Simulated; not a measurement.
# PH6NO4 — ¹⁴N nuclear quadrupole resonance

Cell: a Materials Project structure (computed, not necessarily an observed phase).

Space group Fdd2 (No. 43); a = 10.8788, b = 11.4054, c = 7.1328 Å.

```csv
site,Wyckoff,site symmetry,x,y,z
H1,16b,1,0.4612,0.3267,0.3591
H5,16b,1,0.4298,0.4772,0.8595
H6,16b,1,0.7755,0.3193,0.4352
P,8a,..2,0.5000,0.5000,0.2270
N,8a,..2,0.5000,0.5000,0.7679
O17,16b,1,0.5274,0.3914,0.3618
O18,16b,1,0.3660,0.7254,0.8619
```

One atom of each set is listed; the run and its k-mesh use a cell of 24 atoms with edges of 6.73, 6.50, 7.88 Å.

The numbers come from a DFT calculation (r2SCAN, plane waves and PAW, scalar-relativistic, 500 eV cutoff, Γ-centred 5×5×5 k-points, Fermi–Dirac smearing 0.02 eV).

¹⁴N: I = 1, Q = 20.44 mb (year-2017 value). Static lattice, zero field.

(1) The simulated lines lie at 0.185, 0.252, 0.437 MHz. What are |C_Q|, η and |V_zz| at N?

Results:

(1) For I = 1 the lines are ν± = (3/4)|C_Q|(1 ± η/3) and ν₀ = |C_Q|η/2. Here |C_Q| = 0.460 MHz, η = 0.81 and |V_zz| = 0.93 × 10²¹ V/m². The calculation gives V_zz negative; the lines don't show the sign. The site has 4 H at 1.02–1.04 Å.

The largest force is 0.6 eV/Å, so the atoms aren't at the calculated equilibrium and relaxing them would move these values.

Run time: the run behind this (24 atoms in its input) took 2.2 min of wall time on one thread of Arm Neoverse V1. Launch command: `dft run input.yaml --threads 1 --pin off --max-ram 2560MiB --backend cpu --events-out ev --progress --plain --runs-dir out`. The host was shared, and the program was a development build.
